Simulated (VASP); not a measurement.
**ScCu under changes of volume**

One of the cells (17.604 Å³/atom); the others are scaled copies at fixed shape and fractional positions:

```xyz
2
Lattice="3.2776 0.0000 0.0000 0.0000 3.2776 0.0000 0.0000 0.0000 3.2776" Properties=species:S:1:pos:R:3 pbc="T T T"
Cu    0.0000    0.0000    0.0000
Sc    1.6388    1.6388    1.6388
```

```yaml
Program: VASP 6.6.1
Functional: PBE
Potentials_or_basis: VASP PAW PBE potentials, release 64 (Cu, Sc_sv)
Cutoff: 520 eV
k_mesh: 8 × 8 × 8
Occupations: fermi-dirac, width 0.05 eV
Spin: no spin polarisation
```

```tsv
volume (Å³/atom)	energy over the lowest point (meV/atom)	pressure (GPa)
16.224	?	?
16.569	10.34	4.7
16.914	2.72	2.6
17.604	0.00	-1.2
17.950	4.06	-2.8
18.295	11.30	-4.1
```

Question: What does the run at 16.224 Å³/atom give?

Answer: Energy over the lowest point 22.72 meV/atom; pressure 7.0 GPa.

Worked out: A Birch-Murnaghan fit of order 3 (a polynomial in V^(-2/3)) to the other rows has its minimum at 17.38 Å³/atom with B0 = V·E''(V) = 87 GPa and B' = 4.2. It gives 22.73 meV/atom at 16.224 Å³/atom, against the run's 22.72, and -dE/dV = 6.9 GPa, against 7.0.

Energies are extrapolated to zero smearing.

Run times: 6 timed runs behind this (PBE equation of state; inputs of 2 atoms) took 11 to 25 s of wall time each (median 13 s), on one MPI rank of Intel Xeon Platinum 8488C (Sapphire Rapids). Launch command: `mpirun -np 1 vasp_std > vasp.out`. The hosts were shared with other jobs, which can slow a run.
